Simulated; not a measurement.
# Structures of CdAg: which is lowest?

Plane-wave DFT with scalar-relativistic PAW potentials, cutoff 420 eV, Γ-centred meshes chosen by cell and gap, Gaussian smearing with energies taken to zero width. Every cell was relaxed (cell and atoms) in a run of its own, within the symmetry of its start. Functional: PBEsol.

Relaxed structures (starts from databases or built by putting these elements on another compound's sites):
A. Pmma, 4 atoms in the computed cell, a = 4.786 Å, b = 3.053 Å, c = 4.949 Å; sites (symmetry × multiplicity) Cd mm2 × 2, Ag mm2 × 2; start: built
B. P4/mmm, 2 atoms in the computed cell, a = 3.075 Å, c = 3.826 Å; sites (symmetry × multiplicity) Cd 4/mmm × 1, Ag 4/mmm × 1; start: database
C. Pm-3m, 2 atoms in the computed cell, a = 3.310 Å; sites (symmetry × multiplicity) Cd m-3m × 1, Ag m-3m × 1; start: database

Question: Rank them by energy. Could pressure change the order?

Answer:
```csv
structure,group,E − E(lowest) (meV/atom),V (Å³/atom),gap on mesh (eV)
A,Pmma,0.0,18.08,0.00
B,P4/mmm,3.7,18.09,0.00
C,Pm-3m,5.9,18.13,0.00
```

A and B are level within the 5 meV/atom that separate runs leave open. The two lowest differ in volume by under 3 %, too little for a first-order estimate of what pressure does to that pair (other pairs aren't weighed here). Other structures may lie lower than all of these, and vibrations aren't counted.

Timing: 3 timed runs behind this (PBEsol cell relaxation; inputs of 2 to 4 atoms) took 16 s to 4.6 min of wall time each, on one thread of Arm Neoverse V1 or Arm Neoverse V2 (where recorded). Some hosts were shared, and the program was a development build.
